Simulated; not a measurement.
Density of states of TaPbSe2

```yaml
crystal:
  lattice:
    - [3.44000, 0.00000, 0.00000]
    - [-1.72000, 2.97913, 0.00000]
    - [0.00000, 0.00000, 9.35000]
  atoms:
    - { symbol: Ta, position: [0.00000, 0.00000, 0.50000] }
    - { symbol: Pb, position: [0.66667, 0.33333, 0.00000] }
    - { symbol: Se, position: [0.66667, 0.33333, 0.31000] }
    - { symbol: Se, position: [0.66667, 0.33333, 0.69000] }
```

The cell comes from COD entry 1537921, which wasn't checked; take it as a given geometry.

Spin polarisation is left out, and whether a magnetic state lies lower isn't shown here.

Spin–orbit coupling is left out, though it moves levels of the heavy atoms by tenths of an eV or more.

These are results of DFT, PBE, all-electron LAPW, scalar-relativistic, not measurements.

Settings: a Γ-centred 9×9×3 k mesh, Fermi–Dirac smearing of 0.01 eV, basis error target 1 meV/atom, no spin polarisation.

States per eV and cell, averaged over 0.6 eV, from -5.8 to 3.6 eV, with energies (bin centres) from the Fermi level; empty bins are left out. The partial columns, the largest 4 alone, are projections on Löwdin-orthogonalised atomic shells (those that the program's projection atoms carry: the occupied ones and, for some elements, an empty d or f shell; other empty shells have no column), summed over atoms of an element. Weights on diffuse s and p shells depend on that basis and aren't pure angular character.

```json
{"E (eV)": "-5.6", "total": "1.82", "Se 4p": "1.13", "Ta 5d": "0.26", "Pb 6p": "0.11", "Ta 6s": "0.22"}
{"E (eV)": "-5.0", "total": "2.76", "Se 4p": "1.84", "Ta 5d": "0.48", "Pb 6p": "0.13", "Ta 6s": "0.17"}
{"E (eV)": "-4.4", "total": "2.47", "Se 4p": "1.65", "Ta 5d": "0.45", "Pb 6p": "0.20", "Ta 6s": "0.05"}
{"E (eV)": "-3.8", "total": "2.04", "Se 4p": "1.30", "Ta 5d": "0.42", "Pb 6p": "0.15", "Ta 6s": "0.04"}
{"E (eV)": "-3.2", "total": "2.81", "Se 4p": "1.86", "Ta 5d": "0.54", "Pb 6p": "0.23", "Ta 6s": "0.03"}
{"E (eV)": "-2.6", "total": "3.38", "Se 4p": "1.99", "Ta 5d": "0.72", "Pb 6p": "0.50", "Ta 6s": "0.02"}
{"E (eV)": "-2.0", "total": "3.51", "Se 4p": "2.13", "Ta 5d": "0.78", "Pb 6p": "0.42", "Ta 6s": "0.02"}
{"E (eV)": "-1.4", "total": "2.73", "Se 4p": "1.42", "Ta 5d": "0.61", "Pb 6p": "0.54", "Ta 6s": "0.02"}
{"E (eV)": "-0.8", "total": "1.69", "Se 4p": "0.30", "Ta 5d": "0.94", "Pb 6p": "0.31", "Ta 6s": "0.03"}
{"E (eV)": "-0.2", "total": "1.90", "Se 4p": "0.35", "Ta 5d": "1.12", "Pb 6p": "0.27", "Ta 6s": "0.03"}
{"E (eV)": "0.4", "total": "0.82", "Se 4p": "0.07", "Ta 5d": "0.22", "Pb 6p": "0.42", "Ta 6s": "0.01"}
{"E (eV)": "1.0", "total": "1.23", "Se 4p": "0.13", "Ta 5d": "0.40", "Pb 6p": "0.52", "Ta 6s": "0.01"}
{"E (eV)": "1.6", "total": "1.80", "Se 4p": "0.18", "Ta 5d": "0.68", "Pb 6p": "0.68", "Ta 6s": "0.02"}
{"E (eV)": "2.2", "total": "3.70", "Se 4p": "0.67", "Ta 5d": "1.88", "Pb 6p": "0.78", "Ta 6s": "0.04"}
{"E (eV)": "2.8", "total": "4.03", "Se 4p": "0.73", "Ta 5d": "2.41", "Pb 6p": "0.47", "Ta 6s": "0.07"}
{"E (eV)": "3.4", "total": "3.66", "Se 4p": "0.83", "Ta 5d": "1.74", "Pb 6p": "0.66", "Ta 6s": "0.07"}
```

Task: Which of the resolved shells contributes most within 0.3 eV of the Fermi level?

Result: Ta 5d, with 56 % of all states there; Pb 6p follows with 18 %.

Task: Where is the centre of the filled Ta 5d states between -14 eV and the top of the filled states?

Result: -2.99 eV from the Fermi level.

Cost: the run behind this (4 atoms in its input) took 4.2 min on one thread (processor not recorded). Launch command: `dft run input.yaml --threads 1 --pin off --max-ram 3072MiB --backend cpu --events-out ev --progress --plain --runs-dir out`. The program was a development build.
